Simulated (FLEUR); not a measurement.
## NaCoO2: band structure with LDA

NaCoO2:

```
Co Na O
1.0
     1.44068    0.83178    5.14666
    -1.44068    0.83178    5.14666
     0.00000   -1.66356    5.14666
Co Na O
1 1 2
Direct
  0.50000 0.50000 0.50000
  0.00000 0.00000 0.00000
  0.76941 0.76941 0.76941
  0.23059 0.23059 0.23059
```

The cell is a database's computed one.

```
Program                  : FLEUR MaX-R8.1 (later development tree)
Task                     : band structure
Functional               : LDA
Potentials or basis      : all-electron
Basis                    : FLAPW
Kmax                     : 5.1 1/bohr
k mesh                   : 11 × 11 × 11
Occupations              : fermi-dirac, width 0.05 eV
Spin                     : collinear spin, ferromagnetic start
Starting moments         : [2.0, 0.0, 0.0, 0.0] μB
Gmax                     : 15.8 1/bohr
Muffin-tin radii         : Co 1.92, Na 2.56, O 1.47 bohr
lmax                     : Co 8, Na 10, O 8
lnonsphr                 : Co 8, Na 10, O 8
Local orbitals a species : Co 5, Na 5, O 3
Max iterations           : 60
Mixing factor            : 0.05
Mixer                    : Anderson
Mixer history            : 15
Density convergence      : 1e-05 me/bohr^3
```

```
Band gap on the k mesh                                : 0.77 eV, indirect (least direct gap 0.85 eV)
Band gap along the path                               : 0.89 eV, indirect (least direct gap 0.95 eV)
Net moment                                            : 0.00 μB per cell
Valence electrons inside the program's atomic spheres : Co 15.03; Na 8.56; O 4.71 (radii Co 1.92, Na 2.56, O 1.47 bohr)
```

Levels at the corners of the path, in eV from the valence-band top:
Spin up:
```csv
point,band 16,band 17,band 18,band 19,band 20,band 21,band 22,band 23
Γ,-2.31,-1.20,-1.20,-0.23,1.86,1.86,3.72,7.85
L,-3.71,-1.10,-0.62,-0.32,1.37,1.78,8.48,8.67
B1,-3.99,-0.94,-0.32,-0.25,1.28,1.34,8.54,9.12
B,-3.99,-0.94,-0.32,-0.25,1.28,1.34,8.54,9.12
Z,-2.37,-1.20,-1.20,-0.10,1.91,1.91,5.44,6.87
Γ,-2.31,-1.20,-1.20,-0.23,1.86,1.86,3.72,7.85
X,-4.07,-0.94,-0.29,-0.26,1.28,1.33,8.65,9.04
Q,-4.07,-0.94,-0.29,-0.26,1.28,1.33,8.65,9.04
F,-3.38,-1.23,-0.62,-0.34,1.50,1.79,7.07,8.93
P1,-3.43,-1.20,-0.61,-0.33,1.43,1.78,7.28,9.07
Z,-2.37,-1.20,-1.20,-0.10,1.91,1.91,5.44,6.87
L,-3.71,-1.10,-0.62,-0.32,1.37,1.78,8.48,8.67
P,-3.43,-1.20,-0.61,-0.33,1.43,1.78,7.28,9.07
```
Spin down:
| point | band 16 | band 17 | band 18 | band 19 | band 20 | band 21 | band 22 | band 23 |
| --- | --- | --- | --- | --- | --- | --- | --- | --- |
| Γ | -2.31 | -1.20 | -1.20 | -0.23 | 1.86 | 1.86 | 3.72 | 7.85 |
| L | -3.71 | -1.10 | -0.62 | -0.32 | 1.37 | 1.78 | 8.48 | 8.67 |
| B1 | -3.99 | -0.94 | -0.32 | -0.25 | 1.28 | 1.34 | 8.54 | 9.12 |
| B | -3.99 | -0.94 | -0.32 | -0.25 | 1.28 | 1.34 | 8.54 | 9.12 |
| Z | -2.37 | -1.20 | -1.20 | -0.10 | 1.91 | 1.91 | 5.44 | 6.87 |
| Γ | -2.31 | -1.20 | -1.20 | -0.23 | 1.86 | 1.86 | 3.72 | 7.85 |
| X | -4.07 | -0.94 | -0.29 | -0.26 | 1.28 | 1.33 | 8.65 | 9.04 |
| Q | -4.07 | -0.94 | -0.29 | -0.26 | 1.28 | 1.33 | 8.65 | 9.04 |
| F | -3.38 | -1.23 | -0.62 | -0.34 | 1.50 | 1.79 | 7.07 | 8.93 |
| P1 | -3.43 | -1.20 | -0.61 | -0.33 | 1.43 | 1.78 | 7.28 | 9.07 |
| Z | -2.37 | -1.20 | -1.20 | -0.10 | 1.91 | 1.91 | 5.44 | 6.87 |
| L | -3.71 | -1.10 | -0.62 | -0.32 | 1.37 | 1.78 | 8.48 | 8.67 |
| P | -3.43 | -1.20 | -0.61 | -0.33 | 1.43 | 1.78 | 7.28 | 9.07 |

Core levels (eV from the Fermi level):
| atom | levels |
| --- | --- |
| 1 Co | 1s1/2 -7568.0, 2s1/2 -889.7, 2p1/2 -772.0, 2p3/2 -757.2 |
| 2 Na | 1s1/2 -1022.5 |
| 3 O | 1s1/2 -502.8 |
| 4 O | 1s1/2 -502.8 |

Run time: 14 min on 4 MPI ranks on Intel(R) Xeon(R) Processor @ 2.50GHz (Skylake/Cascade Lake), with other jobs on the host.

Caveat: the starting moments collapsed, and a magnetic state may lie lower.
